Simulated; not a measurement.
NbIr, DFT, PBE, PAW with the program's default frozen-core files, scalar-relativistic, run on 4 threads of Arm Neoverse N1 on a shared host.

The cell is the one relaxed in the Materials Project (mp-1359); entries there can be hypothetical.

Command: `dft run input.yaml --threads 4 --pin off --max-ram 4096MiB --backend cpu --events-out ev --progress --plain --runs-dir out`

```yaml
crystal:
  lattice:
    - [2.878226032, 0.0, 0.0]
    - [0.0, 2.878226032, 0.0]
    - [0.0, 0.0, 3.87415123]
  atoms:
    - { symbol: Nb, position: [0.5, 0.5, 0.5] }
    - { symbol: Ir, position: [0.0, 0.0, 0.0] }
kpoints:
  mp_grid: { grid: [8, 8, 6] }
scf:
  occupations: { method: fermi_dirac, width: 0.05 }
hamiltonian:
  xc: pbe
  pseudopotentials: { kind: paw }
output:
  forces: true
neb:
  images: 5
  f_tol: 0.05
  max_iterations: 40
  relax_end_points: true
  final_atoms:
    - { symbol: Nb, position: [1.5, 0.5, 0.5] }
    - { symbol: Ir, position: [0.0, 0.0, 0.0] }
```

(1) How large is the problem that the program sets up?

(2) Estimate the wall time and the peak memory.

Answers

(1) 196 irreducible k-points, 633 plane waves at Γ, 19 bands.

(2) 3.5 min of wall time for 342 SCF iterations, with a peak of 1.2 GiB. Times on shared machines scatter by tens of per cent.
